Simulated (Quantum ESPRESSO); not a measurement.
# CuCl2 (I4/mmm) in Quantum ESPRESSO: reference runs

Aim: a first look at CuCl2 with PBEsol, on the cell as given.

Everything below comes from runs of Quantum ESPRESSO 7.5. Logs are shortened: lines on timing, memory, paths and dates and some standing lists are left out, and cuts for length are marked.

### 1 The crystal as given

Symmetry: I4/mmm, No. 139, tetragonal system. The conventional cell has a = 4.510 Å, b = 4.510 Å, c = 13.720 Å, α = 90.00°, β = 90.00°, γ = 90.00°. Cu (site symmetry 4/mmm) is surrounded by 4 Cl at 2.25 Å. Cl (site symmetry mmm) is surrounded by 2 Cu at 2.25 Å.

Measurements of this composition are mostly on another form, of space group No. 12.

### 2 Single point, PBEsol

pw.in reads:

```
&CONTROL
  calculation = 'scf'
  prefix = 'pwscf'
  outdir = './tmp'
  pseudo_dir = './pseudo'
  tprnfor = .true.
  tstress = .true.
  disk_io = 'low'
/
&SYSTEM
  ibrav = 0
  celldm(1) = 8
  nat = 3
  ntyp = 2
  ecutwfc = 56
  ecutrho = 448
  nbnd = 24
  occupations = 'smearing'
  smearing = 'fd'
  degauss = 0.00367493
/
&ELECTRONS
  conv_thr = 6d-10
  electron_maxstep = 120
  mixing_beta = 0.5
/
ATOMIC_SPECIES
Cu    63.5460 cu_pbesol_v1.2.uspp.F.UPF
Cl    35.4500 cl_pbesol_v1.4.uspp.F.UPF
CELL_PARAMETERS alat
 -0.5326332449559   0.5326332449559   1.6204172389373
  0.5326332449559  -0.5326332449559   1.6204172389373
  0.5326332449559   0.5326332449559  -1.6204172389373
ATOMIC_POSITIONS crystal
Cu     0.0000000000    0.0000000000    0.0000000000
Cl     0.0000000000    0.5000000000    0.5000000000
Cl     0.5000000000    0.0000000000    0.5000000000
K_POINTS automatic
8 8 8 0 0 0
```

pp_density.in reads:

```
&INPUTPP
  prefix = 'pwscf'
  outdir = './tmp'
  filplot = 'density.dat'
  plot_num = 0
/
&PLOT
  nfile = 1
  filepp(1) = 'density.dat'
  iflag = 3
  output_format = 6
  fileout = 'density.cube'
/
```

pp_potential.in reads:

```
&INPUTPP
  prefix = 'pwscf'
  outdir = './tmp'
  filplot = 'potential.dat'
  plot_num = 11
/
&PLOT
  nfile = 1
  filepp(1) = 'potential.dat'
  iflag = 3
  output_format = 6
  fileout = 'potential.cube'
/
```

Potentials or basis: GBRV 1.5 PBEsol.

The run is started by

```sh
$ OMP_NUM_THREADS=1 mpirun -n 2 pw.x -nk 2 -in pw.in > pw.out
$ OMP_NUM_THREADS=1 mpirun -n 1 pp.x -in pp_density.in > pp_density.out
$ OMP_NUM_THREADS=1 mpirun -n 1 pp.x -in pp_potential.in > pp_potential.out
```

pw.out:

```text
This program is part of the open-source Quantum ESPRESSO suite
     for quantum simulation of materials; please cite
         "P. Giannozzi et al., J. Phys.:Condens. Matter 21 395502 (2009);
         "P. Giannozzi et al., J. Phys.:Condens. Matter 29 465901 (2017);
         "P. Giannozzi et al., J. Chem. Phys. 152 154105 (2020);
     in publications or presentations arising from this work. More details at

     Message from routine setup:
     using ibrav=0 with symmetry is DISCOURAGED, use correct ibrav instead

     K-points division:     npool     =       2
     Subspace diagonalization in iterative solution of the eigenvalue problem:
     a serial algorithm will be used

     G-vector sticks info
     --------------------
     sticks:   dense  smooth     PW     G-vecs:    dense   smooth      PW
     Sum        5575    2777    915               150767    53317    9991

     Using Slab Decomposition

     bravais-lattice index     =            0
     lattice parameter (alat)  =       8.0000  a.u.
     unit-cell volume          =     941.4849 (a.u.)^3
     number of atoms/cell      =            3
     number of atomic types    =            2
     number of electrons       =        33.00
     number of Kohn-Sham states=           24
     kinetic-energy cutoff     =      56.0000  Ry
     charge density cutoff     =     448.0000  Ry
     scf convergence threshold =      6.0E-10
     mixing beta               =       0.5000
     number of iterations used =            8  plain     mixing
     Exchange-correlation= SLA  PW   PSX  PSC
                           (   1   4  10   8   0   0   0)

     celldm(1)=   8.000000  celldm(2)=   0.000000  celldm(3)=   0.000000
     celldm(4)=   0.000000  celldm(5)=   0.000000  celldm(6)=   0.000000

     crystal axes: (cart. coord. in units of alat)
               a(1) = (  -0.532633   0.532633   1.620417 )
               a(2) = (   0.532633  -0.532633   1.620417 )
               a(3) = (   0.532633   0.532633  -1.620417 )

     reciprocal axes: (cart. coord. in units 2 pi/alat)
               b(1) = (  0.000000  0.938732  0.308563 )
               b(2) = (  0.938732  0.000000  0.308563 )
               b(3) = (  0.938732  0.938732  0.000000 )

     PseudoPot. # 1 for Cu read from file:
     cu_pbesol_v1.2.uspp.F.UPF
     Pseudo is Ultrasoft + core correction, Zval = 19.0
     Generated by new atomic code, or converted to UPF format
     Using radial grid of  867 points,  6 beta functions with:
                l(1) =   0
                l(2) =   0
                l(3) =   1
                l(4) =   1
                l(5) =   2
                l(6) =   2
     Q(r) pseudized with  8 coefficients,  rinner =    1.150   1.150   1.150
                                                       1.150   1.150

     PseudoPot. # 2 for Cl read from file:
     cl_pbesol_v1.4.uspp.F.UPF
     Pseudo is Ultrasoft + core correction, Zval =  7.0
     Generated by new atomic code, or converted to UPF format
     Using radial grid of  909 points,  6 beta functions with:
                l(1) =   0
                l(2) =   0
                l(3) =   1
                l(4) =   1
                l(5) =   2
                l(6) =   2
     Q(r) pseudized with  8 coefficients,  rinner =    1.300   1.300   1.300
                                                       1.300   1.300

     atomic species   valence    mass     pseudopotential
     Cu               19.00    63.54600     Cu( 1.00)
     Cl                7.00    35.45000     Cl( 1.00)

     16 Sym. Ops., with inversion, found

   Cartesian axes

     site n.     atom                  positions (alat units)
         1        Cu     tau(   1) = (   0.0000000   0.0000000   0.0000000  )
         2        Cl     tau(   2) = (   0.5326332   0.0000000   0.0000000  )
         3        Cl     tau(   3) = (   0.0000000   0.5326332   0.0000000  )

     number of k points=    59  Fermi-Dirac smearing, width (Ry)=  0.0037
                       cart. coord. in units 2pi/alat
        k(    1) = (   0.0000000   0.0000000   0.0000000), wk =   0.0039062
        k(    2) = (   0.1173415   0.1173415   0.0000000), wk =   0.0156250
        k(    3) = (   0.2346831   0.2346831   0.0000000), wk =   0.0156250
        k(    4) = (   0.3520246   0.3520246   0.0000000), wk =   0.0156250
        k(    5) = (  -0.4693661  -0.4693661   0.0000000), wk =   0.0078125
        k(    6) = (   0.1173415   0.0000000   0.0385703), wk =   0.0312500
[... 51 lines left out ...]
        k(   58) = (  -0.8213907  -0.1173415   0.0000000), wk =   0.0156250
        k(   59) = (  -0.9387322  -0.9387322  -0.3085625), wk =   0.0039062

     Dense  grid:   150767 G-vectors     FFT dimensions: ( 100, 100, 100)

     Smooth grid:    53317 G-vectors     FFT dimensions: (  72,  72,  72)

     Initial potential from superposition of free atoms

     starting charge      32.0000, renormalised to      33.0000

     negative rho (up, down):  3.173E-02 0.000E+00
     Starting wfcs are   21 randomized atomic wfcs +    3 random wfcs

     Self-consistent Calculation

     iteration #  1     ecut=    56.00 Ry     beta= 0.50
     Davidson diagonalization with overlap
     ethr =  1.00E-02,  avg # of iterations =  8.6

     negative rho (up, down):  3.064E-02 0.000E+00
[... 55 lines left out ...]
     total energy              =    -469.97962301 Ry
     estimated scf accuracy    <       0.00012871 Ry

     iteration #  8     ecut=    56.00 Ry     beta= 0.50
     Davidson diagonalization with overlap
     c_bands:  1 eigenvalues not converged
     ethr =  3.90E-07,  avg # of iterations = 10.1

     negative rho (up, down):  2.961E-02 0.000E+00

     total energy              =    -469.97971698 Ry
     estimated scf accuracy    <       0.00000785 Ry
[... 46 lines left out ...]
     iteration # 14     ecut=    56.00 Ry     beta= 0.50
     Davidson diagonalization with overlap
     ethr =  1.81E-11,  avg # of iterations =  4.9

     negative rho (up, down):  2.960E-02 0.000E+00

     End of self-consistent calculation

          k = 0.0000 0.0000 0.0000 (  6639 PWs)   bands (ev):

  -113.1602 -70.8845 -70.8845 -70.3872 -16.5610 -15.4048  -5.7954  -5.7954
    -4.2916  -3.9376  -3.5625  -3.5147  -3.5147  -3.2940  -2.9241  -2.6213
    -2.6213   1.1377   3.8931   6.0115   6.9257   8.2055   8.2055   8.3820
[... 15 lines left out ...]
  -113.1602 -70.8846 -70.8846 -70.3872 -15.9428 -15.7607  -7.6739  -6.1614
    -5.6112  -4.4440  -4.3634  -3.0939  -2.8005  -2.4773  -2.3260  -2.0264
    -0.5240   3.6845   4.7936   6.2774   6.6764   7.4217   7.8002   8.1294

          k =-0.4694-0.4694 0.0000 (  6662 PWs)   bands (ev):

  -113.1602 -70.8846 -70.8846 -70.3872 -15.8169 -15.8169  -7.9917  -6.2240
    -5.8237  -4.4576  -4.4546  -3.0804  -2.7661  -2.2727  -2.2693  -1.7206
     0.0476   3.3189   6.2381   6.4435   6.4805   6.5394   7.4250   7.9926

          k = 0.1173 0.0000 0.0386 (  6637 PWs)   bands (ev):
[... 79 lines left out ...]
  -113.1602 -70.8846 -70.8845 -70.3872 -16.0221 -15.8512  -6.9752  -5.3422
    -4.7298  -4.4909  -3.6591  -3.6086  -3.5092  -3.3334  -2.5022  -2.3710
    -2.2948   4.5065   4.5829   6.1426   6.1958   7.8977   7.9131   9.1277

          k =-0.3520 0.1173-0.1543 (  6647 PWs)   bands (ev):

  -113.1602 -70.8846 -70.8845 -70.3872 -16.1481 -15.7082  -6.9484  -5.7198
    -4.8718  -4.4590  -3.9411  -3.2868  -3.2009  -3.1708  -2.4955  -2.3679
    -2.0315   3.9138   4.4624   5.6369   6.7140   7.6344   8.6235   8.9889

          k =-0.2347 0.2347-0.1543 (  6666 PWs)   bands (ev):

  -113.1602 -70.8845 -70.8845 -70.3872 -16.2194 -15.6196  -6.9167  -6.0038
    -4.9957  -4.4102  -4.1015  -3.1493  -2.9275  -2.8605  -2.7509  -2.4845
    -1.5066   3.2930   4.3682   5.4065   6.9554   7.9969   8.1136   8.9631

          k = 0.2347 0.2347 0.0771 (  6659 PWs)   bands (ev):
[... 73 lines left out ...]
  -113.1602 -70.8845 -70.8845 -70.3872 -16.3350 -15.5610  -6.5723  -5.8171
    -4.5682  -4.3992  -3.8829  -3.2470  -3.2232  -3.2205  -2.7419  -2.5531
    -2.0647   2.7427   4.4081   5.6122   6.7424   8.0111   8.2770   9.0147

          k = 0.0000 0.4694-0.0771 (  6667 PWs)   bands (ev):

  -113.1602 -70.8846 -70.8845 -70.3872 -16.0221 -15.8512  -6.9752  -5.3422
    -4.7298  -4.4909  -3.6590  -3.6086  -3.5092  -3.3334  -2.5022  -2.3710
    -2.2948   4.5147   4.5757   5.9700   6.4271   7.7670   7.9493   9.1591

          k =-0.8214-0.3520-0.0771 (  6669 PWs)   bands (ev):
[... 7 lines left out ...]
  -113.1602 -70.8845 -70.8845 -70.3872 -16.2194 -15.6196  -6.9168  -6.0038
    -4.9957  -4.4129  -4.1007  -3.1489  -2.9296  -2.8601  -2.7510  -2.4836
    -1.5066   3.3432   4.2808   5.7643   6.7129   7.8210   8.0994   8.7214

          k = 0.0000 0.3520-0.0386 (  6641 PWs)   bands (ev):

  -113.1602 -70.8846 -70.8845 -70.3872 -16.1818 -15.7049  -6.8399  -5.4532
    -4.5777  -4.4619  -3.6529  -3.5640  -3.5100  -3.3299  -2.5328  -2.3991
    -2.3722   3.7409   4.7652   5.1980   6.9824   8.1696   8.5808   9.0566

          k = 0.1173 0.4694-0.0386 (  6657 PWs)   bands (ev):

  -113.1602 -70.8846 -70.8845 -70.3872 -15.9935 -15.8462  -7.0888  -5.6604
    -5.0030  -4.4858  -3.9550  -3.3163  -3.1946  -3.1564  -2.3393  -2.2914
    -2.0880   4.3532   4.6643   6.0106   6.4908   7.7603   7.8368   8.6902

          k =-0.7040-0.3520-0.0386 (  6669 PWs)   bands (ev):
[... 19 lines left out ...]
  -113.1602 -70.8846 -70.8845 -70.3872 -15.9227 -15.8342  -7.4389  -6.0362
    -5.4214  -4.4735  -4.2278  -3.1121  -2.9318  -2.7366  -2.2831  -2.1728
    -1.1361   3.9281   4.9719   6.2642   6.4758   7.3943   8.0627   8.1789

          k =-0.5867-0.3520 0.0000 (  6672 PWs)   bands (ev):

  -113.1602 -70.8846 -70.8846 -70.3872 -15.9427 -15.7608  -7.6740  -6.1614
    -5.6112  -4.4481  -4.3607  -3.0935  -2.8003  -2.4821  -2.3229  -2.0265
    -0.5240   3.6500   5.0344   6.2489   6.8545   7.3415   7.8305   8.0676

          k = 0.4694 0.4694 0.1543 (  6696 PWs)   bands (ev):
[... 25 lines left out ...]
  -113.1602 -70.8845 -70.8845 -70.3872 -16.4659 -15.4698  -6.1437  -5.8489
    -4.3503  -4.2231  -3.7468  -3.3735  -3.3406  -3.2558  -2.7976  -2.7337
    -2.2906   1.8747   4.2900   5.6912   6.8029   7.9665   8.6191   8.7382

          k = 0.0000 0.5867-0.0386 (  6684 PWs)   bands (ev):

  -113.1602 -70.8846 -70.8845 -70.3872 -16.1818 -15.7050  -6.8400  -5.4534
    -4.5777  -4.4655  -3.6553  -3.5639  -3.5100  -3.3296  -2.5311  -2.3991
    -2.3723   3.9132   4.4602   6.1923   6.4124   7.0082   8.9792   9.2489

          k =-0.8214-0.2347-0.0386 (  6658 PWs)   bands (ev):
[... 13 lines left out ...]
  -113.1602 -70.8846 -70.8845 -70.3872 -16.1480 -15.7082  -6.9484  -5.7199
    -4.8717  -4.4610  -3.9413  -3.2868  -3.2004  -3.1719  -2.4953  -2.3678
    -2.0312   4.0222   4.3443   6.1855   6.4781   7.0032   8.9417   9.0729

          k =-0.7040-0.2347 0.0000 (  6674 PWs)   bands (ev):

  -113.1602 -70.8845 -70.8845 -70.3872 -16.2194 -15.6196  -6.9168  -6.0039
    -4.9957  -4.4140  -4.1004  -3.1488  -2.9305  -2.8599  -2.7510  -2.4832
    -1.5066   3.3652   4.2490   6.0056   6.5131   7.7588   8.0402   8.7368

          k = 0.0000 0.0000 0.2314 (  6667 PWs)   bands (ev):
[... 13 lines left out ...]
  -113.1602 -70.8845 -70.8845 -70.3872 -16.3768 -15.5425  -6.4746  -5.6283
    -4.4010  -4.2943  -3.6300  -3.5119  -3.4904  -3.3092  -2.6001  -2.5708
    -2.4764   2.6013   4.3882   5.9870   6.4873   7.6965   8.5515   8.8227

          k =-0.8214-0.1173 0.0000 (  6664 PWs)   bands (ev):

  -113.1602 -70.8845 -70.8845 -70.3872 -16.4659 -15.4698  -6.1438  -5.8489
    -4.3522  -4.2231  -3.7466  -3.3736  -3.3410  -3.2556  -2.7973  -2.7334
    -2.2906   1.8857   4.3193   5.7009   6.7589   7.9534   8.7554   8.8990

          k =-0.9387-0.9387-0.3086 (  6666 PWs)   bands (ev):

  -113.1602 -70.8845 -70.8845 -70.3872 -16.5609 -15.4048  -5.7957  -5.7957
    -4.3094  -3.9376  -3.5626  -3.5145  -3.5145  -3.2914  -2.9215  -2.6213
    -2.6213   1.2003   4.2342   5.3836   7.6852   7.9291   8.3858   8.4545

     the Fermi energy is    -1.9435 ev

!    total energy              =    -469.97971431 Ry
     estimated scf accuracy    <          3.7E-10 Ry
     smearing contrib. (-TS)   =      -0.00122499 Ry
     internal energy E=F+TS    =    -469.97848932 Ry

     The total energy is F=E-TS. E is the sum of the following terms:
     one-electron contribution =    -640.04682954 Ry
     hartree contribution      =     323.46475245 Ry
     xc contribution           =     -56.96726370 Ry
     ewald contribution        =     -96.42914854 Ry

     convergence has been achieved in  14 iterations

     negative rho (up, down):  2.960E-02 0.000E+00

     Forces acting on atoms (cartesian axes, Ry/au):

     atom    1 type  1   force =     0.00000000    0.00000000    0.00000000
     atom    2 type  2   force =     0.00000000    0.00000000    0.00000000
     atom    3 type  2   force =    -0.00000000   -0.00000000   -0.00000000

     Total force =     0.000000     Total SCF correction =     0.000000

     Computing stress (Cartesian axis) and pressure

     negative rho (up, down):  2.960E-02 0.000E+00
          total   stress  (Ry/bohr**3)                   (kbar)     P=       -9.00
  -0.00009007   0.00000000   0.00000000          -13.25        0.00        0.00
   0.00000000  -0.00009007   0.00000000            0.00      -13.25        0.00
   0.00000000   0.00000000  -0.00000349            0.00        0.00       -0.51

=------------------------------------------------------------------------------=
   JOB DONE.
=------------------------------------------------------------------------------=
```

Run time: 4.3 min. Hardware: 2 MPI ranks of Arm Neoverse V2, shared host; peak memory 0.9 GiB.

Results:

```yaml
Free_energy: -6394.3998 eV
Pressure: -0.9 GPa
Band_gap_on_the_k_mesh: none (metal or under the smearing width)
```

Caveat: an odd number of electrons without spin polarisation forces a metal; a magnetic or distorted state may lie lower; the run has no spin polarisation; semilocal functionals often make such compounds metallic where correlation or magnetic order opens a gap, which also shifts bond lengths. With open d or f shells a metallic result of PBEsol can be an artefact of self-interaction; +U or a hybrid may open a gap.
